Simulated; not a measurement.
**Mg2MnAl3S8: field gradients at two levels of theory**

Cell: a Materials Project structure (computed, not necessarily an observed phase), atoms as given.

```cif
data_Mg2MnAl3S8
_symmetry_space_group_name_H-M 'C2/m'
_symmetry_Int_Tables_number 12
_cell_length_a 12.5446
_cell_length_b 7.2472
_cell_length_c 7.2616
_cell_angle_alpha 90.000
_cell_angle_beta 125.194
_cell_angle_gamma 90.000
loop_
_atom_site_label
_atom_site_type_symbol
_atom_site_symmetry_multiplicity
_atom_site_Wyckoff_symbol
_atom_site_fract_x
_atom_site_fract_y
_atom_site_fract_z
Mg Mg 4 i 0.6249 0.0000 0.8746
Mn Mn 2 a 0.0000 0.0000 0.0000
Al4 Al 4 f 0.2500 0.2500 0.5000
Al5 Al 2 c 0.0000 0.0000 0.5000
S7 S 8 j 0.4870 0.7269 0.7339
S8 S 4 i 0.2393 0.0000 0.2651
S9 S 4 i 0.2381 0.0000 0.7142
```

One atom of each set is listed; the run and its k-mesh use a cell of 14 atoms with edges of 7.24, 7.24, 7.26 Å.

First run. Computed with an electronic-structure code: DFT, PBE, plane waves and PAW, scalar-relativistic, collinear spin, 420 eV cutoff, Γ-centred 6×6×6 k-points, Fermi–Dirac smearing 0.05 eV. Start moments as typed (μB): 4 on each Mn, none on the rest.

| site | V_zz (10²¹ V/m²) | η | m (μB) |
| --- | --- | --- | --- |
| Mg | -0.13 | 0.13 | 0.01 |
| Mn | -0.63 | 0.06 | 3.60 |
| Al4 | -0.30 | 0.63 | 0.01 |
| Al5 | -0.29 | 0.65 | 0.01 |
| S7 | -1.85 | 0.90 | -0.01 |
| S8 | 1.90 | 1.00 | -0.01 |
| S9 | -1.30 | 0.00 | 0.01 |

Second run. The same atoms and settings, except that the functional is r2SCAN and the cutoff is 500 eV.

Problem. Given the first result, estimate the second.

Solution. 

```json
{"site": "Mg", "V_zz": "-0.12", "η": "0.15", "change of V_zz": "+0.01", "m (μB)": "0.00"}
{"site": "Mn", "V_zz": "-0.72", "η": "0.15", "change of V_zz": "-0.09", "m (μB)": "3.81"}
{"site": "Al4", "V_zz": "-0.31", "η": "0.56", "change of V_zz": "-0.01", "m (μB)": "0.01"}
{"site": "Al5", "V_zz": "-0.30", "η": "0.59", "change of V_zz": "-0.01", "m (μB)": "0.01"}
{"site": "S7", "V_zz": "-1.99", "η": "0.88", "change of V_zz": "-0.14", "m (μB)": "-0.03"}
{"site": "S8", "V_zz": "2.06", "η": "1.00", "change of V_zz": "+0.16", "m (μB)": "-0.03"}
{"site": "S9", "V_zz": "-1.41", "η": "0.00", "change of V_zz": "-0.11", "m (μB)": "0.01"}
```

The largest change of V_zz is on S8, from 1.90 to 2.06. The absolute magnetisation of the cell goes from 4.3 to 4.6 μB.

With no gap above 0.1 eV, as in a metal, the gradients converge slowly in k; expect changes of a tenth or more on a denser mesh. Semilocal functionals can leave a metal where correlation in the d or f shell opens a gap in the real compound, and that would change the values at and beside Mn. All moments are parallel here, as the start or the cell imposes; many such compounds order antiparallel, where fields and spin densities carried over to other atoms largely cancel. The magnetic order is the one that the run reached from its start moments, not necessarily the measured one.
For the second run: The program didn't check the stability of this electronic state in full, so a lower one may lie near. With these PAW files V_zz is typically within 2 to 3 % of all-electron values, but misses above 10 % occur on Al.

Of two timed runs behind this (inputs of 14 atoms), the shorter took 3.7 min of wall time and the longer 9.6 min, on one thread of Arm Neoverse V2. Launch command: `dft run input.yaml --threads 1 --pin off --max-ram 3072MiB --backend cpu --events-out ev --progress --plain --runs-dir out`. The hosts were shared, and the program was a development build.
